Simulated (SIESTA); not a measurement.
The system is Cu.

```
Cu
1.0
     2.53410    0.00000    0.00000
    -1.26705    2.19459    0.00000
     0.00000    0.00000    4.11257
Cu
2
Direct
  0.66667 0.33333 0.75000
  0.33333 0.66667 0.25000
```

This isn't the form of Cu at room conditions, which is fcc.

Base run:

* Program: SIESTA 5.4.2
* Functional: PBEsol
* Potentials or basis: PseudoDojo 0.4 standard (PBEsol files)
* Basis: TZDP (energy shift 0.003 Ry; two zetas on semicore shells)
* Grid cutoff: 800 Ry
* Energy shift: 0.003 Ry
* k mesh: 12 × 12 × 7
* Occupations: fermi-dirac, width 0.05 eV
* Spin: no spin polarisation

Its results: band gap on the k mesh none (metal or under the smearing width); pressure -2.0 GPa.

Question: The run is repeated on the same cell with these changes: basis from TZDP (energy shift 0.003 Ry; two zetas on semicore shells) to SZ (energy shift 0.003 Ry). What comes out?

Answer: Band gap on the k mesh none (metal or under the smearing width); pressure 39.6 GPa.

Caveats: short orbitals over semicore shells can move pressures by several GPa; the basis of atomic orbitals isn't converged, which shifts pressures, moduli and gaps; the basis has no polarisation orbitals (some runs); the pressure on the cell as given is tens of GPa (some runs).

Run times: of two timed runs behind this (PBEsol band structure; inputs of 2 atoms), the shorter took 7.9 s of wall time and the longer 72 s, on one thread of Arm Neoverse V2. Launch command: `siesta Cu.fdf > Cu.out 2>&1`. The hosts were shared with other jobs, which can slow a run.
